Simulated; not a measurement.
MoC: enthalpy against pressure

MoC, P-6m2, a = 2.916 Å, c = 2.824 Å. The structure is a Materials Project entry; whether it is the stable form wasn't checked. The program: PBE, PAW, 420 eV, Γ-centred 18×18×14 mesh on 2 atoms, Gaussian smearing 0.10 eV; no spin polarisation. Cell and atoms are relaxed at each pressure, and no other structure is tried, so the rows at high pressure may lie past a change of phase. y is the enthalpy over the state at zero pressure; there V0 = 10.401 Å³/atom. The pressures are the targets, met within 0.04 GPa.

```
P (GPa) y (eV/atom)
   -2.0      -0.1302
    0.0       0.0000
    2.0       0.1295
    5.0       0.3223
   10.0       0.6402
   20.0            ?
   40.0       2.4702
```

**Question.** Fit y = c1 P + c2 P² + c3 P³ to the other rows, say what c1 and c2 mean, and predict the missing value.

**Answer.** Least squares on the rows shown. y = 0.064919 P − 9.3543×10⁻⁵ P² + 3.6077×10⁻⁷ P³. Since dH/dP = V, c1 is V0: 0.064919 eV/GPa × 160.2 = 10.400 Å³ against 10.401; c2 = −V0/(2B0) gives B0 = 347 GPa, where a Birch–Murnaghan fit to the volumes of the same runs (not shown) gives 346 GPa. At P = 20.0 the fit asked for gives 1.2638 eV/atom. The run gave 1.2641 eV/atom, so the fit is 0.0003 eV/atom too low, a small miss on the scale of the series.

Run times: 7 of the runs behind this (inputs of 2 atoms) took 42 to 72 s of wall time each (median 51 s), on one thread (processor not recorded). Among them: PBE cell relaxation, 55 s. The program was a development build.
